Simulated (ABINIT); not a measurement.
# TiW (Cmmm) in ABINIT: relaxation of cell and atoms with LDA

Aim: the relaxation of cell and atoms of TiW with LDA.

Program: ABINIT 10.8.3 (patched build). These are calculated values, not measurements. Logs are shortened: lines on timing, memory, paths and dates and some standing lists are left out, and cuts for length are marked. The log counts tension as positive stress, the text compression.

## Step 1: Starting point

The structure is orthorhombic, space group Cmmm (No. 65). The conventional cell has a = 3.187 Å, b = 4.509 Å, c = 4.468 Å, α = 90.00°, β = 90.00°, γ = 90.00°. W (site symmetry mmm) has 4 Ti at 2.74 Å and 4 W at 2.76 Å as nearest neighbours. Around Ti (site symmetry mmm) lie 4 W at 2.74 Å and 4 Ti at 2.76 Å.

The cell comes from a database or a generator and needn't be the stable form of this composition.

## Step 2: Relaxation of cell and atoms, LDA

run.abi

```
# Pseudopotentials
pp_dirpath "./"
pseudos "W.LDA_PW-JTH.xml, Ti.LDA_PW-JTH.xml"

# Structure
acell 3*1.0 Angstrom
rprim
     1.5937252200    -2.2546343387     0.0000000000
     1.5937252200     2.2546343387     0.0000000000
     0.0000000000     0.0000000000     4.4681168022
ntypat 2
znucl 74 22
natom 2
typat 1 2
xred
     0.5000000000     0.5000000000     0.5000000000
     0.0000000000     0.0000000000     0.0000000000
chkprim 0
chksymtnons 0
tolsym 1.0e-6

# Plane-wave basis
ecut 16.0
pawecutdg 32.0

# k points
kptopt 1
ngkpt 10 10 6
nshiftk 1
shiftk 0.0 0.0 0.0

# Exchange and correlation
ixc 7

# Bands and occupations
nband 17
occopt 3
tsmear 0.05 eV

# SCF cycle
nstep 100
tolvrs 1.0e-9

# Output
iomode 3
prtwf 0
prtden 0
prteig 0
prtebands 0

# Relaxation
ionmov 22
ntime 60
tolmxf 5.0e-5
optcell 2
dilatmx 1.08
ecutsm 0.5
```

Potentials or basis: JTH PAW LDA v2.0.

On the command line:

```
abinit run.abi > log 2>&1
```

run.abo:

```text
.Version 10.8.3 of ABINIT
 Symmetries : space group Cm m m (# 65); Bravais oC (1-face-center ortho.)
================================================================================
 Values of the parameters that define the memory need of the present run
     intxc =       0    ionmov =      22      iscf =      17    lmnmax =      18
     lnmax =       6     mgfft =      36  mpssoang =       3    mqgrid =    3001
     natom =       2  nloc_mem =       2    nspden =       1   nspinor =       1
    nsppol =       1      nsym =       8    n1xccc =       1    ntypat =       2
    occopt =       3   xclevel =       1
       mpw =         850          nfft =       20736          nkpt =         124
 PAW method is used; the additional fine FFT grid is defined by:
   mgfftf=        48    nfftf =     43200
================================================================================
================================================================================

--------------------------------------------------------------------------------
------------- Echo of variables that govern the present computation ------------
--------------------------------------------------------------------------------
 -outvars: echo values of preprocessed input variables --------
            acell      1.8897261259E+00  1.8897261259E+00  1.8897261259E+00 Bohr
              amu      1.83850000E+02  4.78800000E+01
          chkprim           0
      chksymtnons           0
          dilatmx      1.08000000E+00
             ecut      1.60000000E+01 Hartree
           ecutsm      5.00000000E-01 Hartree
           ionmov          22
                       outvar_i_n : Printing only first  50 k-points.
              ixc           7
                       outvar_i_n : Printing only first  50 k-points.
         kptrlatt       10    0    0      0   10    0      0    0    6
          kptrlen      5.06611023E+01
            natom           2
            nband          17
            ngfft          24      24      36
          ngfftdg          30      30      48
             nkpt         124
            nstep         100
             nsym           8
            ntime          60
           ntypat           2
                       prtocc : prtvol=0, do not print more k-points.
           occopt           3
          optcell           2
        pawecutdg      3.20000000E+01 Hartree
           prtden           0
        prtebands           0
           prteig           0
            prtwf           0
            rprim      1.5937252200E+00 -2.2546343387E+00  0.0000000000E+00
                       1.5937252200E+00  2.2546343387E+00  0.0000000000E+00
                       0.0000000000E+00  0.0000000000E+00  4.4681168022E+00
          spgroup          65
           tolsym      1.00000000E-06
           tolvrs      1.00000000E-09
           tsmear      1.83746611E-03 Hartree
            typat      1  2
           useylm           1
                       outvars : Printing only first  50 k-points.
           xangst      1.5937252200E+00 -1.0984454155E-16  2.2340584011E+00
                       0.0000000000E+00  0.0000000000E+00  0.0000000000E+00
            xcart      3.0117041858E+00 -2.0757609996E-16  4.2217585274E+00
                       0.0000000000E+00  0.0000000000E+00  0.0000000000E+00
[... 676 lines left out ...]
    2     -0.00000000000000    -0.00000000000000    -0.00000000000000
 frms,max,avg= 0.0000000E+00 0.0000000E+00   0.000E+00  0.000E+00  0.000E+00 h/b

 cartesian forces (eV/Angstrom) at end:
    1     -0.00000000000000    -0.00000000000000    -0.00000000000000
    2     -0.00000000000000    -0.00000000000000    -0.00000000000000
 frms,max,avg= 0.0000000E+00 0.0000000E+00   0.000E+00  0.000E+00  0.000E+00 e/A
 length scales=  5.157447300098  5.157447300098  8.234709668188 bohr
              =  2.729203575793  2.729203575793  4.357620691852 angstroms
 Fermi (or HOMO) energy (hartree) =   0.33128   Average Vxc (hartree)=  -0.46754
 Eigenvalues (hartree) for nkpt= 124  k points:
 kpt#   1, nband= 17, wtk=  0.00167, kpt=  0.0000  0.0000  0.0000 (reduced coord)
  -2.36088   -1.71184   -1.05024   -1.03161   -1.02378   -0.84721   -0.84023   -0.83631
   0.04485    0.17452    0.25346    0.33795    0.34527    0.35871    0.40316    0.43997
   0.44543
      occupation numbers for kpt#   1
   2.00000    2.00000    2.00000    2.00000    2.00000    2.00000    2.00000    2.00000
   2.00000    2.00000    2.00000    0.05150    0.00098    0.00000    0.00000    0.00000
   0.00000
 prteigrs : prtvol=0 or 1, do not print more k-points.

--- !EnergyTerms
iteration_state     : {dtset: 1, itime: 6, icycle: 1, }
comment             : Components of total free energy in Hartree
kinetic             :  1.48141045672673E+01
hartree             :  2.04907729494035E+01
xc                  : -1.09103844078608E+01
Ewald energy        : -1.04447365129356E+02
psp_core            :  8.99589457617026E+00
local_psp           : -5.99137369100341E+01
PAW spherical_terms :  2.90290815705441E+00
internal            : -1.28067806197356E+02
'-kT*entropy'       : -8.31896380418302E-04
total_energy        : -1.28068638093736E+02
total_energy_eV     : -3.48492517716540E+03
...

--- !EnergyTermsDC
iteration_state     : {dtset: 1, itime: 6, icycle: 1, }
comment             : '"Double-counting" decomposition of free energy'
band_energy         : -1.70198036274096E+01
Ewald energy        : -1.04447365129356E+02
psp_core            :  8.99589457617026E+00
xc_dc               : -2.33904912482080E+01
PAW spherical_terms :  7.79395931205175E+00
internal            : -1.28067806116752E+02
'-kT*entropy'       : -8.31896380418302E-04
total_energy_dc     : -1.28068638013132E+02
total_energy_dc_eV  : -3.48492517497206E+03
...

--- !EnergyTermsWithPAWCore
iteration_state     : {dtset: 1, itime: 6, icycle: 1, }
comment             : 'Components of total free energy, including PAW core contributions'
Total energy        : -1.69855620133164E+04
Total energy DC     : -1.69855620132358E+04
Total energy (eV)   : -4.62200688549415E+05
Total energy DC (eV): -4.62200688547221E+05
...

 Cartesian components of stress tensor (hartree/bohr^3)
  sigma(1 1)=  1.28841177E-07  sigma(3 2)=  0.00000000E+00
  sigma(2 2)= -9.02350160E-08  sigma(3 1)=  0.00000000E+00
  sigma(3 3)= -1.24079791E-08  sigma(2 1)=  0.00000000E+00

-Cartesian components of stress tensor (GPa)         [Pressure= -2.5693E-04 GPa]
- sigma(1 1)=  3.79063830E-03  sigma(3 2)=  0.00000000E+00
- sigma(2 2)= -2.65480583E-03  sigma(3 1)=  0.00000000E+00
- sigma(3 3)= -3.65055348E-04  sigma(2 1)=  0.00000000E+00

== END DATASET(S) ==============================================================
================================================================================

 -outvars: echo values of variables after computation  --------
            acell      5.1574473001E+00  5.1574473001E+00  8.2347096682E+00 Bohr
           etotal     -1.2806863801E+02
            fcart     -0.0000000000E+00 -0.0000000000E+00 -0.0000000000E+00
                      -0.0000000000E+00 -0.0000000000E+00 -0.0000000000E+00
            rprim      5.7264916303E-01 -8.1980054653E-01  0.0000000000E+00
                       5.7264916303E-01  8.1980054653E-01  0.0000000000E+00
                       0.0000000000E+00  0.0000000000E+00  1.0000000000E+00
           strten      1.2884117714E-07 -9.0235016008E-08 -1.2407979082E-08
                       0.0000000000E+00  0.0000000000E+00  0.0000000000E+00
           xangst      1.5628761434E+00 -1.1080109615E-16  2.1788103459E+00
                       0.0000000000E+00  0.0000000000E+00  0.0000000000E+00
             xred      5.0000000000E-01  5.0000000000E-01  5.0000000000E-01
                       0.0000000000E+00  0.0000000000E+00  0.0000000000E+00
 Calculation completed.
```

Wall time 5.2 min (1 thread of Arm Neoverse V1, shared host); peak memory 0.14 GiB.

Results:

```yaml
Free_energy: -3484.9252 eV
Relaxed_volume: 15.24 Å³/atom
Relaxed_cell: a = 2.729 Å, b = 2.729 Å, c = 4.358 Å, α = 90.00°, β = 90.00°, γ = 110.13°
Space_group_after_relaxing_to_0.05_Å: Cmmm (No. 65)
Energy_gained_by_relaxing: 27.6 meV/atom
Ionic_steps: 6
Pressure_after_relaxing: 0.0 GPa
Band_gap_on_the_k_mesh: none (metal or under the smearing width)
Valence_electrons_inside_the_program's_atomic_spheres: W 11.82; Ti 10.39
```

Step by step:
```csv
step,energy change (eV),largest force (eV/Å),pressure (GPa),volume (Å³)
1,0.0000,0.0000,-10.20,32.11
2,-0.0453,0.0000,-4.21,31.12
3,-0.0542,0.0000,0.27,30.46
4,-0.0546,0.0000,0.13,30.47
5,-0.0552,0.0000,0.01,30.48
6,-0.0552,0.0000,0.00,30.48
```

Final structure:
```
W Ti
1.0
     1.56288   -2.23740    0.00000
     1.56288    2.23740    0.00000
     0.00000    0.00000    4.35762
W Ti
1 1
Direct
  0.50000 0.50000 0.50000
  0.00000 0.00000 0.00000
```

Levels at points of the mesh, in eV from the Fermi level:
```tsv
k point	band 10	band 11	band 12	band 13	band 14	band 15	band 16	band 17
(0.00, 0.00, 0.00)	-4.27	-2.12	0.18	0.38	0.75	1.96	2.96	3.11
(0.50, 0.00, 0.00)	-2.39	-1.89	-1.39	-0.67	-0.06	2.69	2.75	3.57
(0.50, 0.50, 0.00)	-4.06	-3.51	-1.79	1.49	3.25	3.87	4.54	5.16
(0.00, 0.00, 0.50)	-4.04	-1.74	-0.83	0.13	0.48	2.28	2.48	2.58
(0.50, 0.00, 0.50)	-4.23	-2.12	-1.13	1.65	1.77	3.02	3.17	3.65
(0.50, 0.50, 0.50)	-2.97	-1.88	-1.29	0.27	1.23	1.26	1.96	4.61
```
